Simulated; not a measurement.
**PIr2: course of a relaxation**

All numbers below come from DFT r2SCAN, scalar-relativistic, plane waves, PAW. Run with 500 eV cutoff, 14×14×14 k-mesh, Gaussian smearing of 0.10 eV, no spin polarisation.

What was changed: relaxed at 25 GPa.

A cell with an odd number of electrons and no spin polarisation is a metal by construction and may be lower with spin. Spin–orbit coupling is left out, which can shift energies with elements as heavy as these.

Other phases may be more stable at this pressure.

Command:

```bash
dft run input.yaml --threads 1 --pin off --max-ram 2560MiB --backend cpu --events-out ev --progress --plain --runs-dir out
```

Input:

```yaml
crystal:
  lattice:
    - [0.0, 2.7081012916, 2.7081012916]
    - [2.7081012916, 0.0, 2.7081012916]
    - [2.7081012916, 2.7081012916, 0.0]
  atoms:
    - { symbol: P, position: [0.0, 0.0, 0.0] }
    - { symbol: Ir, position: [0.25, 0.25, 0.25] }
    - { symbol: Ir, position: [0.75, 0.75, 0.75] }
basis:
  ecutwfc: 500
kpoints:
  mp_grid: { grid: [14, 14, 14] }
hamiltonian:
  xc: r2scan
scf:
  occupations: { method: gaussian, width: 0.1 }
output:
  forces: true
  stress: true
  eigenvalues: true
  write_density: true
  write_potential: true
  elf: true
  volumetric_format: npy
relax:
  adjacent_minimum: "off"
  f_tol: 0.008
  max_steps: 50
  cell: { stress_tol: 0.08, p_target: 25.0 }
```

F is the free energy. Steps run on the plane waves of an earlier cell, but the last one, and at times one on the way, on a freshly chosen basis, so a repeated geometry can differ a little in energy. The relaxation lowers the enthalpy F + PV at the target pressure, so F itself can rise.

Steps:

```tsv
step	F − F(1) (eV)	largest force component (eV/Å)	V (Å³/atom)	P (GPa)
1	0.0000	0.000	13.240	25.87
2	-0.0193	0.000	13.282	24.56
3	-0.0129	0.000	13.268	25.00
4	-0.0130	0.000	13.268	25.00
```

Relaxed structure:

```
CELL_PARAMETERS angstrom
0.00000 2.70996 2.70996
2.70996 0.00000 2.70996
2.70996 2.70996 0.00000
ATOMIC_POSITIONS crystal
P 0.00000 0.00000 0.00000
Ir 0.25000 0.25000 0.25000
Ir 0.75000 0.75000 0.75000
```

It takes space group Fm-3m (No. 225, cubic). The conventional cell has a = 5.420 Å, b = 5.420 Å, c = 5.420 Å, α = 90.00°, β = 90.00°, γ = 90.00°. P (site symmetry m-3m) has 8 Ir at 2.35 Å as nearest neighbours. Ir (site symmetry -43m) is surrounded by 4 P at 2.35 Å.

The run converged. It took 28 s on 1 thread of Intel(R) Xeon(R) Platinum 8488C (Sapphire Rapids), on a shared host, peak memory 0.59 GiB.